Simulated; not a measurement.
# WS2 (Tungstenite) (P6_3/mmc): notebook, part 2 of 2

The steps go on from the part before.

### Step 4. Relaxation of cell and atoms, PBEsol, target pressure 5 GPa, at which the enthalpy is minimised

input.yaml reads:

```yaml
crystal:
  lattice:
    - [3.18, 0.0, 0.0]
    - [-1.59, 2.753960784, 0.0]
    - [0.0, 0.0, 12.5]
  atoms:
    - { symbol: W, position: [0.6666666667, 0.3333333333, 0.75] }
    - { symbol: W, position: [0.3333333333, 0.6666666667, 0.25] }
    - { symbol: S, position: [0.6666666667, 0.3333333333, 0.375] }
    - { symbol: S, position: [0.3333333333, 0.6666666667, 0.875] }
    - { symbol: S, position: [0.6666666667, 0.3333333333, 0.125] }
    - { symbol: S, position: [0.3333333333, 0.6666666667, 0.625] }
hamiltonian:
  xc: pbesol
  pseudopotentials: { kind: paw }
kpoints:
  mp_grid: { grid: [10, 10, 3] }
scf:
  occupations: { method: fermi_dirac, width: 0.05 }
output:
  forces: true
  stress: true
  eigenvalues: true
relax:
  f_tol: 0.01
  max_steps: 40
  cell: { stress_tol: 0.05, p_target: 5.0 }
```

Run with:

```
$ dft run input.yaml --threads 2 --pin off --max-ram 5632MiB --backend cpu --events-out ev --progress --plain --runs-dir out
```

It took 52 s on 2 threads of AMD EPYC (Zen 3), shared host; peak memory 0.45 GiB.

The run converged. Its results:

```
Free energy                                            : -24058.0341 eV
Relaxed volume                                         : 16.35 Å³/atom
Relaxed cell                                           : a = 3.108 Å, b = 3.108 Å, c = 11.723 Å, α = 90.00°, β = 90.00°, γ = 120.00°
Space group after relaxing (to 0.05 Å)                 : P6_3/mmc (No. 194)
Energy change on relaxing (the enthalpy is what falls) : +16.7 meV/atom
Ionic steps                                            : 7
Pressure after relaxing                                : 5.0 GPa
Band gap on the k mesh                                 : 0.69 eV, indirect (least direct gap 2.19 eV)
```

The path:
```tsv
step	energy change (eV)	largest force (eV/Å)	volume (Å³)
1	0.0000	0.1536	109.47
2	0.3660	0.1551	94.75
3	0.0778	0.1119	98.86
4	0.1079	0.0625	97.81
5	0.1016	0.0064	97.99
6	0.0987	0.0003	98.08
7	0.1003	0.0000	98.08
```

Final structure:
```
W S
1.0
     3.10824    0.00000    0.00000
    -1.55412    2.69182    0.00000
     0.00000    0.00000   11.72307
W S
2 4
Cartesian
  1.5541 0.8973 8.7923
  0.0000 1.7945 2.9308
  1.5541 0.8973 4.5037
  0.0000 1.7945 10.3652
  1.5541 0.8973 1.3579
  0.0000 1.7945 7.2194
```

Levels at points of the mesh, in eV from the valence-band top:
```csv
k point,band 24,band 25,band 26,band 27,band 28,band 29
"(0.00, 0.00, 0.00)",-1.64,-1.24,0.00,2.19,2.19,2.22
"(0.00, -0.50, 0.00)",-2.04,-1.77,-1.73,2.31,2.39,2.41
```

Caveat: odd divisions of the mesh miss points on the zone boundary, where band edges often lie, so the gap on the mesh can be too wide; the plane-wave basis is chosen anew once the cell has moved, so the energies of steps on either side of that aren't comparable; spin-orbit coupling is left out, which moves the levels of the heavy elements; this functional lacks dispersion, which binds the layers, so the pressure and a relaxed spacing across them are unreliable; the PAW data sets come from PBE, with cores solved anew for the run's functional, which leaves a small shift of forces and pressure. Expect the measured gap to be larger: semilocal functionals such as PBEsol lack the derivative discontinuity.

### Step 5. Relaxation of cell and atoms, PBEsol, target pressure 10 GPa, at which the enthalpy is minimised

Edit input.yaml of step 4 so:

```diff
@@ -26,2 +26,2 @@
   max_steps: 40
-  cell: { stress_tol: 0.05, p_target: 5.0 }
+  cell: { stress_tol: 0.05, p_target: 10.0 }
```

Potentials or basis: built-in PAW.

Run with:

```
$ dft run input.yaml --threads 2 --pin off --max-ram 5632MiB --backend cpu --events-out ev --progress --plain --runs-dir out
```

Output:

```text
Warning: RAYON_NUM_THREADS=2 ignored (pool sized by the plan → 2); use --threads N
Engine: dft, x86_64-unknown-linux-gnu
Pseudopotentials: kind: paw
Pseudopotential: W, paw, valence charge 14, recommended cutoff 420 eV (normal), W.paw
Pseudopotential: S, paw, valence charge 6, recommended cutoff 420 eV (normal), S.paw
Functional definition: PBEsol
  exchange = pbesol_x
  correlation = pbesol_c
Crystal: 6 atoms, lattice volume = 109.470 Å³
Basis set: ecut = 420 eV, 2129 PW (Γ), exchange–correlation on 48×48×180 points (8 copies of the dense FFT grid, shifted against one another)
Bands: 32, of which v1, the nominal top of the filled ones, is band 26 counted from 1 (25 counted from 0)
Symmetry: 24 space group operations
Space group: P63/mmc (ITA 194), of the structure as read, at distance tolerance 4.8e-5 Å
k-points: 28 of 300
Non-local potential: W, projectors of the file, l = 0: 3, l = 1: 2, l = 2: 2, l = 3: 1
Non-local potential: S, projectors of the file, l = 0: 2, l = 1: 2, l = 2: 2
PAW form: soft (Blöchl's): semilocal exchange-correlation on the pseudo side does not see the compensation charge
PAW frozen core: W, regenerated for the run's functional, and the local potential with it (the file was generated under x = pbe(κ = 0.804, μ = 0.2195149727645171), c = pbe(β = 0.06672455060314922))
PAW frozen core: S, regenerated for the run's functional, and the local potential with it (the file was generated under x = pbe(κ = 0.804, μ = 0.2195149727645171), c = pbe(β = 0.06672455060314922))
PAW one-centre angular grid: W, 590 points (default); XC on 64 Gauss nodes
PAW one-centre angular grid: S, 110 points (default); XC on 64 Gauss nodes
Initial density: superposition of atomic densities (neutral atoms: chi_scale 0, normalization atom), corrected by the library's trained network
Initial wavefunctions: pseudopotential atomic-orbital guess
Functional: x = pbesol(κ = 0.804, μ = 0.12345679012345678), c = pbesol(β = 0.046)
SCF iter   1: F=—  HF=-24058.147645 eV  |F-HF|=—  |Δ(HF+E_count)|=         —  Δρ=8.29e-3  dr2=1.28e-1  ethr=1.77e-3  ⟨swp⟩=6.2  Hψ=4155  notcnv=0
preconditioner: auto → Resta (q_TF=auto, 2.410 Å⁻¹)  ε∞=7.6  [insulator: Δε(μ)=1.062 eV  Ē_g=8.309 eV  σ=0.050 eV  W_gap=1.00  n_scr=26 (ndim 8)  ℏωp=21.3 eV  f_vac=0.025  D(μ)=0.00/eV (n_scr^D=0)  ε∞_Penn≈7.6]
SCF iter   2: F=—  HF=-24058.132209 eV  |F-HF|=—  |Δ(HF+E_count)|=   1.54e-2  Δρ=3.10e-3  dr2=5.52e-3  ethr=2.45e-4  ⟨swp⟩=2.5  Hψ=1398  notcnv=0  defer=16
SCF iter   3: F=—  HF=-24058.133499 eV  |F-HF|=—  |Δ(HF+E_count)|=   1.29e-3  Δρ=1.75e-3  dr2=1.69e-3  ethr=1.06e-5  ⟨swp⟩=2.4  Hψ=1238  notcnv=0  defer=16
SCF iter   4: F=—  HF=-24058.134176 eV  |F-HF|=—  |Δ(HF+E_count)|=   6.76e-4  Δρ=7.09e-4  dr2=2.93e-4  ethr=3.26e-6  ⟨swp⟩=2.2  Hψ=1385  notcnv=0  defer=16
SCF iter   5: F=—  HF=-24058.134328 eV  |F-HF|=—  |Δ(HF+E_count)|=   1.52e-4  Δρ=1.46e-4  dr2=1.68e-5  ethr=5.63e-7  ⟨swp⟩=2.5  Hψ=1389  notcnv=0  defer=16
SCF iter   6: F=—  HF=-24058.134326 eV  |F-HF|=—  |Δ(HF+E_count)|=   1.77e-6  Δρ=1.61e-5  dr2=3.19e-7  ethr=3.24e-8  ⟨swp⟩=2.0  Hψ=1306  notcnv=0  defer=16
SCF iter   7: F=-24058.134327 eV  HF=-24058.134327 eV  |F-HF|=5.45e-9  |Δ(HF+E_count)|=   3.13e-7  Δρ=2.41e-6  dr2=6.35e-9  ethr=1.92e-10  ⟨swp⟩=7.9  Hψ=4329  notcnv=0
SCF 1 converged in 7 iterations: F = -24058.134327 eV  dr2 = 6.35e-9
relax step   1: F+E_penalty+E_count = -24058.13432661 eV  Δ(F+E_penalty+E_count) = +0.000e0 eV  max|allowed force component| = 1.536e-1 eV/Å  Δτ_max = 0.0000 Å  P = -2.710 GPa  Ω = 109.470 Å³  (7 SCF iters, dr2 threshold 1.00e-7 eV, accepted)
Crystal: 6 atoms, lattice volume = 95.080 Å³
Basis set: ecut = 420 eV, 1817 PW (Γ), exchange–correlation on 48×48×180 points (8 copies of the dense FFT grid, shifted against one another)
Initial density: handed on by an earlier stage of this run
[... 76 lines left out ...]
SCF iter   6: F=-24057.819190 eV  HF=-24057.819190 eV  |F-HF|=0.00e0  |Δ(HF+E_count)|=  2.18e-11  Δρ=6.67e-8  dr2=6.16e-12  ethr=1.00e-12  ⟨swp⟩=4.0  Hψ=2864  notcnv=0
SCF 8 converged in 6 iterations: F = -24057.819190 eV  dr2 = 6.16e-12
relax step   8: F+E_penalty+E_count = -24057.81919032 eV  Δ(F+E_penalty+E_count) = +2.122e-3 eV  max|allowed force component| = 1.569e-4 eV/Å  Δτ_max = 0.0000 Å  P = +9.987 GPa  Ω = 93.381 Å³  stress off target by 1.69e-2 GPa  SCF on the basis re-selected at this cell (its energy is not comparable with the rows above)  (6 SCF iters)
basis re-selected at this cell: Δ(F+E_penalty+E_count) = +2.122e-3 eV, ΔP = -0.008 GPa vs the last step (what re-selecting the basis moved, of the pressure what is left beyond the Pulay correction that the steps carried, after the strain that the cell walked since its last selection, with what the two solves' SCF thresholds leave and, on support functions, any second-order correction that the steps lacked; it is no measure of the basis error at this ecutwfc). The dense FFT grid was sized anew with the basis: this SCF ran on 24×24×80 points, the steps before it on 24×24×90, so part of this shift can come from that change (see relax.cell in the input reference). This SCF's stress stands 1.69e-2 GPa from its target on what of the cell is left free (relax.cell.stress_tol is 5.00e-2 GPa) and its largest allowed force component is 1.57e-4 eV/Å (relax.f_tol is 1.00e-2 eV/Å): within both
SCF converged after 6 iterations
Free energy (F): -24057.819190 eV
Harris-Foulkes:  -24057.819190 eV  (|F-HF|=0.00e0)
Internal energy: -24057.819089 eV  (E = F + TS)
E sigma→0 (E₀):  -24057.819139 eV
Entropy (-TS):   -0.000102 eV (-0.017 meV/atom)
Fermi energy:    14.438088 eV
--- Per-component energies (eV) ---
  E_band       = -261.731158
  E_kinetic    = 1344.354761
  E_local      = -2856.858981  (includes V_loc(G=0)·N_el)
  E_nonlocal   = 121.371202
  E_hartree    = 1120.425465
  E_xc         = -922.004418
  E_vxc        = -836.055882  (∫ρ·V_xc dr)
  E_paw        = -19209.590878  (= ΣΔE_a)
  E_vpaw       = -275.392925  (= ΣTr[D̂ρ^β])
  E_aug_tail   = -0.000131  (compensation charges beyond the density's cutoff)
  E_ewald      = -3656.207490
  E_core_change = 0.691382  (= ΣΔE_core)
  E_smearing   = -0.000102  (= −TS)
  E_closure    = 0.000000  (closes the sum)
  Σ components = -24057.819190   (vs F -24057.819190, Δ=0.00e0)
--- Forces (eV/Å), atoms counted from 1 ---
  atom   1  W      0.00000000    -0.00000000    -0.00000000
  atom   2  W     -0.00000000     0.00000000     0.00000000
  atom   3  S      0.00000000    -0.00000000    -0.00015694
  atom   4  S     -0.00000000     0.00000000    -0.00015694
  atom   5  S      0.00000000    -0.00000000     0.00015694
  atom   6  S      0.00000000     0.00000000     0.00015694
  max |Σ_I F_I| component: 2.31e-18 eV/Å
--- Stress (GPa, compression-positive) ---
        9.983054       0.000000       0.000000
        0.000000       9.983054      -0.000000
        0.000000      -0.000000       9.995628
  P = ⅓ Tr σ = 9.9872 GPa (99.872 kbar)
--- Band table (eV; the first three rows and the last of 28) ---
  k-point 0: bands = ["-60.4267", "-60.4267", "-24.8072", "-24.8070", "-24.5278", "-24.5278", "-24.5278", "-24.5278", "-2.2854", "-1.6640", "-0.8348", "0.2873", "5.4437", "7.4260", "9.3470", "10.4656", "10.4656", "10.5041", "10.5041", "11.7526", "11.7526", "11.9117", "11.9117", "12.3386", "13.1898", "14.2461", "16.2746", "16.2746", "16.4058", "16.4058", "16.4260", "16.4260"]
  k-point 1: bands = ["-60.4267", "-60.4267", "-24.8072", "-24.8070", "-24.5278", "-24.5278", "-24.5278", "-24.5278", "-2.1820", "-1.9019", "-0.4872", "0.0409", "5.8270", "6.7356", "10.1602", "10.4746", "10.4746", "10.4938", "10.4938", "11.4601", "11.7919", "11.7919", "11.8714", "11.8714", "13.7159", "14.1278", "16.3079", "16.3079", "16.3730", "16.3730", "16.5143", "16.5143"]
  k-point 2: bands = ["-60.4241", "-60.4241", "-24.7984", "-24.7981", "-24.5755", "-24.5755", "-24.5387", "-24.5387", "-2.0969", "-1.4740", "-0.7391", "0.3387", "5.6682", "7.6489", "9.1259", "9.9829", "10.0589", "10.6389", "10.7019", "11.1722", "11.4517", "11.6285", "11.8525", "12.4006", "13.1559", "13.7121", "16.0749", "16.2053", "16.2832", "16.3860", "16.4253", "16.6639"]
  k-point 27: bands = ["-60.3959", "-60.3959", "-24.9100", "-24.9100", "-24.8082", "-24.8082", "-24.7042", "-24.7042", "0.7984", "0.8073", "0.9397", "0.9569", "6.9834", "7.1136", "7.2743", "7.2822", "8.5121", "8.6064", "8.7174", "8.8867", "10.0278", "10.1600", "10.7590", "11.0807", "12.9533", "13.1786", "15.6648", "15.6664", "15.9314", "16.8263", "17.3573", "17.5070"]
--- Relaxed structure (7 steps of the walk, 6 accepted, 1 SCFs on fresh bases) ---
  F+E_penalty+E_count = -24057.81919032 eV   max|allowed force component| = 1.569e-4 eV/Å   (the final SCF, on the basis selected at the relaxed cell)
  cell:  # Å, volume = 93.3807 Å³
    - [3.075993889735543, 3.4140617847104506e-34, 1.3656247138841806e-33]
    - [-1.5379969448677715, 2.66388885039669, -1.2741452040718683e-33]
    - [6.03902438337001e-33, -2.6840108370533375e-33, 11.396085343597138]
  atoms:
    - { symbol: W, position: [0.6666666666666666, 0.3333333333333333, 0.7500000000000001] }
    - { symbol: W, position: [0.3333333333333333, 0.6666666666666666, 0.25000000000000006] }
    - { symbol: S, position: [0.6666666666666666, 0.3333333333333333, 0.38835917027975664] }
    - { symbol: S, position: [0.3333333333333333, 0.6666666666666666, 0.8883591702797566] }
    - { symbol: S, position: [0.6666666666666666, 0.3333333333333333, 0.11164082972024353] }
    - { symbol: S, position: [0.3333333333333333, 0.6666666666666666, 0.6116408297202436] }
```

Wall time 42 s (2 threads of AMD EPYC (Zen 3), shared host); peak memory 0.46 GiB.

Results:

- Free energy: -24057.8192 eV
- Relaxed volume: 15.56 Å³/atom
- Relaxed cell: a = 3.076 Å, b = 3.076 Å, c = 11.396 Å, α = 90.00°, β = 90.00°, γ = 120.00°
- Space group after relaxing (to 0.05 Å): P6_3/mmc (No. 194)
- Energy change on relaxing (the enthalpy is what falls): +52.5 meV/atom
- Ionic steps: 7
- Pressure after relaxing: 10.0 GPa
- Band gap on the k mesh: 0.47 eV, indirect (least direct gap 2.03 eV)

Step by step:
```csv
step,energy change (eV),largest force (eV/Å),volume (Å³)
1,0.0000,0.1536,109.47
2,0.3589,0.2099,95.08
3,0.3483,0.0552,92.84
4,0.2960,0.0182,93.66
5,0.3075,0.0036,93.47
6,0.3130,0.0006,93.38
7,0.3151,0.0002,93.38
```

Final structure:
```xyz
6
Lattice="3.0760 0.0000 0.0000 -1.5380 2.6639 0.0000 0.0000 0.0000 11.3961" Properties=species:S:1:pos:R:3 pbc="T T T"
W     1.5380    0.8880    8.5471
W     0.0000    1.7759    2.8490
S     1.5380    0.8880    4.4258
S     0.0000    1.7759   10.1238
S     1.5380    0.8880    1.2723
S     0.0000    1.7759    6.9703
```

Caveat: odd divisions of the mesh miss points on the zone boundary, where band edges often lie, so the gap on the mesh can be too wide; the plane-wave basis is chosen anew once the cell has moved, so the energies of steps on either side of that aren't comparable; spin-orbit coupling is left out, which moves the levels of the heavy elements; this functional lacks dispersion, which binds the layers, so the pressure and a relaxed spacing across them are unreliable; the PAW data sets come from PBE, with cores solved anew for the run's functional, which leaves a small shift of forces and pressure.

### Step 6. Relaxation of cell and atoms, PBEsol, target pressure 20 GPa, at which the enthalpy is minimised

Edit input.yaml of step 5 so:

```diff
@@ -26,2 +26,2 @@
   max_steps: 40
-  cell: { stress_tol: 0.05, p_target: 10.0 }
+  cell: { stress_tol: 0.05, p_target: 20.0 }
```

Potentials or basis: built-in PAW.

Run with:

```
$ dft run input.yaml --threads 2 --pin off --max-ram 5632MiB --backend cpu --events-out ev --progress --plain --runs-dir out
```

Run time: 34 s. Hardware: 2 threads of AMD EPYC (Zen 3), shared host; peak memory 0.46 GiB.

The run converged. Its results:

- Free energy: -24057.2610 eV
- Relaxed volume: 14.54 Å³/atom
- Relaxed cell: a = 3.021 Å, b = 3.021 Å, c = 11.042 Å, α = 90.00°, β = 90.00°, γ = 120.00°
- Space group after relaxing (to 0.05 Å): P6_3/mmc (No. 194)
- Energy change on relaxing (the enthalpy is what falls): +145.6 meV/atom
- Ionic steps: 7
- Pressure after relaxing: 20.0 GPa
- Largest force after relaxing: 0.004 eV/Å
- Band gap on the k mesh: 0.16 eV, indirect (least direct gap 1.62 eV)

Forces in eV/Å, atoms in the order of the input:
```
W    0.000  0.000  0.000
W    0.000  0.000  0.000
S    0.000  0.000  0.004
S    0.000  0.000  0.004
S    0.000  0.000 -0.004
S    0.000  0.000 -0.004
```

Step by step:
```tsv
step	energy change (eV)	largest force (eV/Å)	volume (Å³)
1	0.0000	0.1536	109.47
2	0.4056	0.7642	95.05
3	0.6777	0.4536	89.48
4	1.1664	0.1270	85.31
5	0.8254	0.0041	87.64
6	0.8706	0.0031	87.26
7	0.8733	0.0036	87.26
```

Final structure:
```
CELL_PARAMETERS angstrom
3.02077 0.00000 0.00000
-1.51039 2.61607 0.00000
0.00000 0.00000 11.04227
ATOMIC_POSITIONS crystal
W 0.66667 0.33333 0.75000
W 0.33333 0.66667 0.25000
S 0.66667 0.33333 0.39336
S 0.33333 0.66667 0.89336
S 0.66667 0.33333 0.10664
S 0.33333 0.66667 0.60664
```

Levels at points of the mesh, in eV from the valence-band top:
```
            k point  band 24  band 25  band 26  band 27  band 28  band 29
 (0.00, 0.00, 0.00)    -2.33    -0.84     0.00     1.81     1.81     2.10
(0.00, -0.50, 0.00)    -2.56    -2.08    -1.73     2.05     2.44     2.57
```

Caveat: the volume moved by over 15 %; odd divisions of the mesh miss points on the zone boundary, where band edges often lie, so the gap on the mesh can be too wide; the plane-wave basis is chosen anew once the cell has moved, so the energies of steps on either side of that aren't comparable; spin-orbit coupling is left out, which moves the levels of the heavy elements; this functional lacks dispersion, which binds the layers, so the pressure and a relaxed spacing across them are unreliable; the PAW data sets come from PBE, with cores solved anew for the run's functional, which leaves a small shift of forces and pressure. Expect the measured gap to be larger: semilocal functionals such as PBEsol lack the derivative discontinuity.

### Step 7. Summary

```csv
cell,target pressure (GPa),gap on the mesh (eV),pressure (GPa)
relaxed,0,1.17,0.0
relaxed to 2 GPa,2,0.88,2.0
relaxed to 5 GPa,5,0.69,5.0
relaxed to 10 GPa,10,0.47,10.0
relaxed to 20 GPa,20,0.16,20.0
```

Alike in all rows: task relaxation of cell and atoms; level PBEsol; potentials or basis built-in PAW; no spin polarisation; k mesh 10 × 10 × 3; cutoff (eV) 420; smearing fermi-dirac 0.05 eV.

Caveats: odd divisions of the mesh miss points on the zone boundary, where band edges often lie, so the gap on the mesh can be too wide; the plane-wave basis is chosen anew once the cell has moved, so the energies of steps on either side of that aren't comparable; spin-orbit coupling is left out, which moves the levels of the heavy elements; this functional lacks dispersion, which binds the layers, so the pressure and a relaxed spacing across them are unreliable; the PAW data sets come from PBE, with cores solved anew for the run's functional, which leaves a small shift of forces and pressure; the volume moved by over 15 % (some runs).

Absolute energies hang on the potentials; compare differences alone.
